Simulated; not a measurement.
# HgTe (Fm-3m): electrostatic potential with LDA

Aim: the electrostatic potential of HgTe with LDA.

All numbers are computed with an electronic-structure code; they aren't measurements. Logs are shortened: lines on timing, memory, paths and dates and some standing lists are left out, and cuts for length are marked.

## (1) The undisturbed crystal

The structure is cubic, space group Fm-3m (No. 225). Conventional cell: a = 6.360 Å, b = 6.360 Å, c = 6.360 Å, α = 90.00°, β = 90.00°, γ = 90.00°. Around Hg (site symmetry m-3m) lie 6 Te at 3.18 Å. Around Te (site symmetry m-3m) lie 6 Hg at 3.18 Å.

Measurements of this composition are mostly on another form, of space group No. 216.

## (2) Electrostatic potential, LDA, non-collinear spin, ferromagnetic start, spin-orbit coupling (atoms moved at random, drawn with an rms of 0.15 Å)

input.yaml reads:

```yaml
crystal:
  lattice:
    - [0.0, 3.18, 3.18]
    - [3.18, 0.0, 3.18]
    - [3.18, 3.18, 0.0]
  atoms:
    - { symbol: Hg, position: [0.012079, 0.009362, 0.026197], spin: 0.501, spin_axis: [0.289, 0.289, 0.289] }
    - { symbol: Te, position: [0.468432, 0.499697, 0.515311] }
hamiltonian:
  xc: lda
  pseudopotentials: { kind: paw_fr }
magnetization:
  noncollinear: true
  spin_orbit: true
kpoints:
  mp_grid: { grid: [6, 6, 6] }
scf:
  occupations: { method: gaussian, width: 0.1 }
output:
  forces: true
  stress: true
  eigenvalues: true
  write_density: true
  write_potential: true
  elf: true
  volumetric_format: npy
```

Potentials or basis: built-in PAW.

The run is started by

```
$ dft run input.yaml --threads 1 --pin off --max-ram 2560MiB --backend cpu --events-out ev --progress --plain --runs-dir out
```

The program printed:

```text
Warning: output.stress: scf.convergence.dr2_threshold = 1e-7 eV (the SCF's general default) is looser than the 2e-10 eV advised for a printed stress (1e-10 eV for each atom of the cell: 2). What an SCF threshold leaves in a stress goes as its square root, and in the free energy as the threshold itself, and one threshold admits the most on a small cell: of the crystals measured, under no hybrid functional and no lock of the moments, on runs that ended without the residual-converged pass, on stresses that held no estimate of that error, the worst erred by over 100 MPa in a component at 1e-7 eV an atom and by under 5 at 1e-10. Set scf.convergence.dr2_threshold to 2e-10 eV or tighter. The threshold is an SCF's pass mark: one that does not reach it within its budget of iterations ends unconverged, or closes short of it on a stop that the run arms, and scf.convergence.dr2_threshold's page says what that costs each kind of run
Warning: RAYON_NUM_THREADS=1 ignored (pool sized by the plan → 1); use --threads N
Engine: dft, aarch64-unknown-linux-gnu
Pseudopotentials: kind: paw_fr
Pseudopotential: Hg, paw_fr, valence charge 20, recommended cutoff 420 eV (normal), Hg.paw#standard-fr
Pseudopotential: Te, paw_fr, valence charge 16, recommended cutoff 420 eV (normal), Te.paw#standard-fr
Functional definition: SPW92
  exchange = slater_x
  correlation = pw_c
Crystal: 2 atoms, lattice volume = 64.315 Å³
Basis set: ecut = 420 eV, 1243 PW (Γ)
Bands: 44, of which v1, the nominal top of the filled ones, is band 36 counted from 1 (35 counted from 0)
Symmetry: 1 space group operations
Magnetic group: BNS 1.1 (UNI 1), of the structure as read, at distance tolerance 4.0e-5 Å
k-points: 216
Projection manifold: j_resolved (fully-relativistic pseudo-atomic orbitals)
Non-local potential: Hg, projectors of the file, l = 0: 3, l = 1: 4, l = 2: 4, l = 3: 2
Non-local potential: Te, projectors of the file, l = 0: 2, l = 1: 4, l = 2: 4, l = 3: 4
PAW form: soft (Blöchl's): semilocal exchange-correlation on the pseudo side does not see the compensation charge
PAW frozen core: Hg, regenerated for the run's functional, and the local potential with it (the file was generated under x = pbe(κ = 0.804, μ = 0.2195149727645171), c = pbe(β = 0.06672455060314922))
PAW frozen core: Te, regenerated for the run's functional, and the local potential with it (the file was generated under x = pbe(κ = 0.804, μ = 0.2195149727645171), c = pbe(β = 0.06672455060314922))
PAW one-centre angular grid: Hg, 590 points (default); XC on 64 Gauss nodes
PAW one-centre angular grid: Te, 590 points (default); XC on 64 Gauss nodes
Initial density: superposition of atomic densities (chi_scale 0.1, normalization cell)
Starting moments: Σ|m| = 0.501 μB on 1 of 2 sites
Initial wavefunctions: pseudopotential atomic-orbital guess
Functional: x = slater, c = lda
iter 1 solved again at ethr=1.80e-3 eV; its pass at ethr=3.10e-3 eV (dr2=6.48e-1 eV) is discarded
SCF iter   1: F=—  HF=-20391.283054 eV  |F-HF|=—  |Δ(HF+E_count)|=         —  Δρ=2.31e-2  dr2=6.46e-1  dr2_m=1.41e-1  ethr=1.80e-3  |M|=4.05e-2 ∫|m|=4.46e-2 μB  |m|>n=0.0e0 m-floor=0.0e0 τ_xc=8.2e-19  β_m=0.30  ⟨swp⟩=1.3  Hψ=57471  notcnv=0
preconditioner: auto → Kerker (q_TF=auto, 2.477 Å⁻¹)  [metal: Δε(μ)=0.001 eV  Ē_g=9.384 eV  σ=0.100 eV  W_gap=0.00  n_scr=14 (ndim 8)  ℏωp=19.6 eV  f_vac=0.045  D(μ)=1.59/eV (n_scr^D=14)]
spin=Noncollinear: Kerker preconditioning applied to the charge; magnetization (m_x, m_y, m_z) channels mix plain (no charge-response kernel on spin).
SCF iter   2: F=—  HF=-20391.205994 eV  |F-HF|=—  |Δ(HF+E_count)|=   7.71e-2  Δρ=1.61e-2  dr2=3.33e-1  dr2_m=7.30e-2  ethr=1.80e-3  |M|=2.88e-2 ∫|m|=3.27e-2 μB  |m|>n=0.0e0 m-floor=0.0e0 τ_xc=7.6e-19  β_m=0.30  ⟨swp⟩=1.0  Hψ=9506  notcnv=0
SCF iter   3: F=—  HF=-20391.109655 eV  |F-HF|=—  |Δ(HF+E_count)|=   9.63e-2  Δρ=9.26e-3  dr2=1.65e-2  dr2_m=3.79e-2  ethr=9.26e-4  |M|=1.92e-2 ∫|m|=2.18e-2 μB  |m|>n=0.0e0 m-floor=0.0e0 τ_xc=4.2e-19  β_m=0.30  ⟨swp⟩=3.0  Hψ=16493  notcnv=0  defer=695
SCF iter   4: F=—  HF=-20391.113613 eV  |F-HF|=—  |Δ(HF+E_count)|=   3.96e-3  Δρ=6.62e-3  dr2=3.38e-3  dr2_m=1.94e-2  ethr=4.58e-5  |M|=1.49e-2 ∫|m|=1.70e-2 μB  |m|>n=0.0e0 m-floor=0.0e0 τ_xc=1.9e-19  β_m=0.30  ⟨swp⟩=2.2  Hψ=14722  notcnv=0  defer=695
SCF iter   5: F=—  HF=-20391.115218 eV  |F-HF|=—  |Δ(HF+E_count)|=   1.60e-3  Δρ=4.74e-3  dr2=3.43e-4  dr2_m=9.92e-3  ethr=9.39e-6  |M|=1.16e-2 ∫|m|=1.33e-2 μB  |m|>n=0.0e0 m-floor=0.0e0 τ_xc=1.1e-19  β_m=0.30  ⟨swp⟩=2.0  Hψ=16097  notcnv=0  defer=695
SCF iter   6: F=—  HF=-20391.116123 eV  |F-HF|=—  |Δ(HF+E_count)|=   9.05e-4  Δρ=3.39e-3  dr2=4.16e-5  dr2_m=5.07e-3  ethr=9.52e-7  |M|=9.09e-3 ∫|m|=1.05e-2 μB  |m|>n=0.0e0 m-floor=0.0e0 τ_xc=5.2e-20  β_m=0.30  ⟨swp⟩=2.0  Hψ=15605  notcnv=0  defer=695
SCF iter   7: F=—  HF=-20391.116531 eV  |F-HF|=—  |Δ(HF+E_count)|=   4.08e-4  Δρ=2.42e-3  dr2=1.88e-5  dr2_m=2.60e-3  ethr=1.16e-7  |M|=7.20e-3 ∫|m|=8.41e-3 μB  |m|>n=0.0e0 m-floor=0.0e0 τ_xc=2.7e-20  β_m=0.30  ⟨swp⟩=2.0  Hψ=12276  notcnv=0  defer=695
Mixer restart at iter 7: flushing history
spin-set hold released at iteration 7 (site moments contracting): the magnetisation degrees of freedom join the quasi-Newton model from the next iteration; the mixer history was flushed
SCF iter   8: F=—  HF=-20391.116794 eV  |F-HF|=—  |Δ(HF+E_count)|=   2.62e-4  Δρ=1.74e-3  dr2=1.40e-5  dr2_m=1.33e-3  ethr=5.21e-8  |M|=5.73e-3 ∫|m|=6.73e-3 μB  |m|>n=0.0e0 m-floor=0.0e0 τ_xc=1.4e-20  β_m=0.65  ⟨swp⟩=2.0  Hψ=11404  notcnv=0  defer=695
SCF iter   9: F=—  HF=-20391.117071 eV  |F-HF|=—  |Δ(HF+E_count)|=   2.78e-4  Δρ=3.62e-5  dr2=1.61e-6  dr2_m=4.20e-7  ethr=3.90e-8  |M|=1.33e-3 ∫|m|=1.62e-3 μB  |m|>n=0.0e0 m-floor=0.0e0 τ_xc=1.4e-22  β_m=0.75  ⟨swp⟩=2.0  Hψ=16405  notcnv=0  defer=695
SCF iter  10: F=—  HF=-20391.117072 eV  |F-HF|=—  |Δ(HF+E_count)|=   9.45e-7  Δρ=2.37e-5  dr2=6.54e-7  dr2_m=1.31e-7  ethr=4.46e-9  |M|=7.73e-4 ∫|m|=9.31e-4 μB  |m|>n=0.0e0 m-floor=0.0e0 τ_xc=4.4e-23  β_m=0.88  ⟨swp⟩=1.9  Hψ=9568  notcnv=0  defer=695
SCF iter  11: F=—  HF=-20391.117073 eV  |F-HF|=—  |Δ(HF+E_count)|=   4.70e-7  Δρ=5.74e-6  dr2=2.50e-8  dr2_m=3.04e-10  ethr=2.78e-10  |M|=5.84e-6 ∫|m|=1.82e-5 μB  |m|>n=0.0e0 m-floor=0.0e0 τ_xc=4.8e-26  β_m=0.92  ⟨swp⟩=13.0  Hψ=68826  notcnv=0
SCF iter  12: F=—  HF=-20391.117073 eV  |F-HF|=—  |Δ(HF+E_count)|=   4.52e-9  Δρ=1.52e-6  dr2=2.61e-9  dr2_m=2.46e-10  ethr=6.95e-11  |M|=2.94e-5 ∫|m|=3.74e-5 μB  |m|>n=0.0e0 m-floor=0.0e0 τ_xc=7.9e-26  β_m=0.96  ⟨swp⟩=7.0  Hψ=49306  notcnv=0
SCF iter  13: F=—  HF=-20391.117073 eV  |F-HF|=—  |Δ(HF+E_count)|=  6.88e-10  Δρ=5.03e-7  dr2=1.35e-10  dr2_m=1.11e-10  ethr=7.24e-12  |M|=2.28e-5 ∫|m|=2.69e-5 μB  |m|>n=0.0e0 m-floor=0.0e0 τ_xc=3.8e-26  β_m=0.98  ⟨swp⟩=7.0  Hψ=42808  notcnv=0
SCF iter  14: F=-20391.117073 eV  HF=-20391.117073 eV  |F-HF|=3.64e-12  |Δ(HF+E_count)|=  2.62e-10  Δρ=1.62e-7  dr2=1.69e-11  dr2_m=7.83e-12  ethr=1.00e-12  |M|=6.21e-6 ∫|m|=7.17e-6 μB  |m|>n=0.0e0 m-floor=0.0e0 τ_xc=5.6e-28  ⟨swp⟩=6.1  Hψ=41507  notcnv=0
WARN: the starting moments were not kept: the SCF closed with an absolute magnetisation of 7.1e-6 μB, where they sum to 0.501 μB in size (1 site). That is at most 0.1 of that sum. Measured as dr2_m measures the in/out step, that magnetisation stands 5.3e-12 eV from none, at or under the dr2_threshold of 1.0e-7 eV: it is no larger than a step whose dr2_m would equal this threshold. The system may hold no moment; this SCF shows only that its start led to no more than that. To try another start: raise the starting moments (crystal.atoms[].spin, magnetization.per_species, magnetization.initial_magnetization, or on a non-collinear deck that types none of these the spinor_matrix: blocks that start its atoms; where the total moment is fixed, keep their sum and leave initial_magnetization as it is; typed ones take the place of any that the run laid by itself, positive ones on a crystal's lanthanoids without a Hubbard term where scf.initial_density.shell_occupations: [] is typed) or, if the notice of its spin-set hold's release reads "site moments contracting" or "site moments show no strong build", lengthen the hold (scf.mixing.spin_hold: { on: { confirm: 4 } }). Each may lead to a state that holds a moment. A second SCF, from the converged charge density, with the starting moments and any scf.initial_density.shell_occupations laid on it anew, would have followed, and was not run: the deck does not ask for one (magnetization.retry_lost_moments is false, the default). To let it run, set magnetization.retry_lost_moments: true and run the deck again, where that key's refused combinations let it; where memory then withholds it, that run's warning says so.
SCF 1 converged in 14 iterations: F = -20391.117073 eV  dr2 = 1.69e-11
SCF converged after 14 iterations
Magnetization: |M| = 0.0000 μB,  M = (-0.0000, -0.0000, -0.0000) μB
Absolute magnetization: 0.0000 μB (∫|m|, with the PAW one-centre terms)
  site 0: m = (-0.0000, -0.0000, -0.0000) μB, |m| = 0.0000 μB  (R = 1.24 Å)
  site 1: m = (-0.0000, -0.0000, -0.0000) μB, |m| = 0.0000 μB  (R = 1.24 Å)
Free energy (F): -20391.117073 eV
Harris-Foulkes:  -20391.117073 eV  (|F-HF|=3.64e-12)
Internal energy: -20391.109205 eV  (E = F + TS)
E sigma→0 (E₀):  -20391.113139 eV
Entropy (-TS):   -0.007868 eV (-3.934 meV/atom)
Fermi energy:    8.677298 eV
--- Per-component energies (eV) ---
  E_band       = -760.541907
  E_kinetic    = 783.190994
  E_local      = -4311.233090  (includes V_loc(G=0)·N_el)
  E_nonlocal   = -239.157229
  E_hartree    = 2097.320075
  E_xc         = -341.344707
  E_vxc        = -364.887692  (∫ρ·V_xc dr)
  E_paw        = -14196.199337  (= ΣΔE_a)
  E_vpaw       = -823.095479  (= ΣTr[D̂ρ^β])
  E_aug_tail   = 0.000573  (compensation charges beyond the density's cutoff)
  E_ewald      = -4184.957549
  E_core_change = 1.271065  (= ΣΔE_core)
  E_smearing   = -0.007868  (= −TS)
  E_closure    = 0.000000  (closes the sum)
  Σ components = -20391.117073   (vs F -20391.117073, Δ=0.00e0)
--- Forces (eV/Å), atoms counted from 1 ---
  atom   1  Hg    -0.01475756    -0.07536001    -0.07178501
  atom   2  Te     0.01475745     0.07535972     0.07178469
  max |Σ_I F_I| component: 3.20e-7 eV/Å
--- Stress (GPa, compression-positive) ---
       -7.770459       0.000112       0.000558
        0.000112      -7.104717      -0.021522
        0.000558      -0.021522      -7.141178
  P = ⅓ Tr σ = -7.3388 GPa (-73.388 kbar)
--- Band table (eV; the first three rows and the last of 216) ---
  k-point 0: bands = ["-105.5508", "-105.5508", "-67.6572", "-67.6572", "-49.1626", "-49.1626", "-49.1587", "-49.1587", "-28.5597", "-28.5597", "-28.5531", "-28.5531", "-27.0838", "-27.0838", "-27.0797", "-27.0797", "-27.0751", "-27.0751", "-2.6889", "-2.6889", "1.3657", "1.3657", "1.3879", "1.3879", "3.1379", "3.1379", "3.1854", "3.1854", "3.2151", "3.2151", "7.1273", "7.1273", "7.4939", "7.4939", "8.4732", "8.4732", "8.5347", "8.5347", "14.5172", "14.5172", "15.8351", "15.8351", "16.0867", "16.0867"]
  k-point 1: bands = ["-105.5508", "-105.5508", "-67.6572", "-67.6572", "-49.1626", "-49.1626", "-49.1587", "-49.1587", "-28.5596", "-28.5596", "-28.5531", "-28.5531", "-27.0837", "-27.0837", "-27.0797", "-27.0797", "-27.0750", "-27.0750", "-2.5147", "-2.5113", "1.3427", "1.3611", "1.3777", "1.3930", "3.0271", "3.1198", "3.1573", "3.1745", "3.2234", "3.2330", "5.5994", "5.6938", "7.8574", "7.9629", "8.6056", "8.6142", "9.5872", "9.6777", "13.4022", "13.7335", "14.4164", "14.7739", "15.1249", "15.1706"]
  k-point 2: bands = ["-105.5508", "-105.5508", "-67.6573", "-67.6573", "-49.1627", "-49.1627", "-49.1588", "-49.1588", "-28.5594", "-28.5594", "-28.5529", "-28.5529", "-27.0835", "-27.0834", "-27.0795", "-27.0795", "-27.0748", "-27.0748", "-2.1001", "-2.0955", "1.3201", "1.3291", "1.3577", "1.3896", "2.8140", "2.9726", "3.1343", "3.1671", "3.2019", "3.2246", "4.2065", "4.2939", "8.2400", "8.3000", "8.8286", "8.8412", "10.6930", "10.8626", "12.2472", "12.2883", "13.1012", "13.2630", "13.7676", "13.7883"]
  k-point 215: bands = ["-105.5508", "-105.5508", "-67.6572", "-67.6572", "-49.1626", "-49.1626", "-49.1587", "-49.1587", "-28.5596", "-28.5596", "-28.5530", "-28.5530", "-27.0838", "-27.0838", "-27.0796", "-27.0796", "-27.0750", "-27.0750", "-2.5159", "-2.5147", "1.3485", "1.3506", "1.3771", "1.3896", "3.0531", "3.0754", "3.1711", "3.1781", "3.2207", "3.2227", "5.6775", "5.7112", "7.8760", "7.9131", "8.6009", "8.6026", "9.6292", "9.6608", "13.4555", "13.5717", "14.5220", "14.6601", "15.0653", "15.0988"]
```

It took 5.7 min on 1 thread of Arm Neoverse V1, shared host; peak memory 1.1 GiB.

Results:

```yaml
Free_energy: -20391.1171 eV
Pressure: -7.3 GPa
Largest_force: 0.105 eV/Å
Band_gap_on_the_k_mesh: none (metal or under the smearing width)
Net_moment: 0.00 μB per cell
Absolute_moment: 0.00 μB per cell
```

Forces in eV/Å, atoms in the order of the input:
```
Hg  -0.015 -0.075 -0.072
Te   0.015  0.075  0.072
```

Stress tensor (GPa, compression positive):
```
-7.77  0.00  0.00
 0.00 -7.10 -0.02
 0.00 -0.02 -7.14
```

Moments on the atoms (μB; x, y, z):
```
Hg  0.00 0.00 0.00
Te  0.00 0.00 0.00
```

Caveat: the PAW data sets come from PBE, with cores solved anew for the run's functional, which leaves a small shift of forces and pressure; the starting moments weren't kept; the thresholds are loose for stress.
